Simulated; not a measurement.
Input of a run:

The input input.yaml:

```yaml
crystal:
  lattice:
    - [-1.967, 1.967, 3.286]
    - [1.967, -1.967, 3.286]
    - [1.967, 1.967, -3.286]
  atoms:
    - { symbol: La, position: [0.0, 0.0, 0.0] }
    - { symbol: C, position: [0.597, 0.597, 0.0] }
    - { symbol: C, position: [0.403, 0.403, 0.0] }
hamiltonian:
  xc: pbe
  pseudopotentials: { kind: paw }
kpoints:
  mp_grid: { grid: [10, 10, 10] }
scf:
  occupations: { method: gaussian, width: 0.013 }
output:
  forces: true
  stress: true
  eigenvalues: true
```

Potentials or basis: built-in PAW.

The run is started by

```console
$ dft run input.yaml --threads 2 --pin off --max-ram 5632MiB --backend cpu --events-out ev --progress --plain --runs-dir out
```

Question: Estimate the band gap on the k mesh.

Answer: None (metal or under the smearing width).

Question: Estimate the pressure.

Answer: 2.2 GPa.

Question: What does it give for the largest force?

Answer: 1.266 eV/Å.

Forces on the atoms (eV/Å):
```
La   0.000  0.000  0.000
C    0.000  0.000  1.266
C    0.000  0.000 -1.266
```

Caveat: forces of over 1 eV/Å show positions far from the minimum, so gaps and moduli don't describe the material at rest. Spin-orbit coupling is left out, which matters for the levels of La.

The PBE single point behind this (3 atoms in its input) needed 1.9 s of wall time on 2 threads of Intel Xeon Platinum 8375C (Ice Lake), with a peak memory of 0.4 GiB. The host was shared, so the time is rough. The program was a development build.
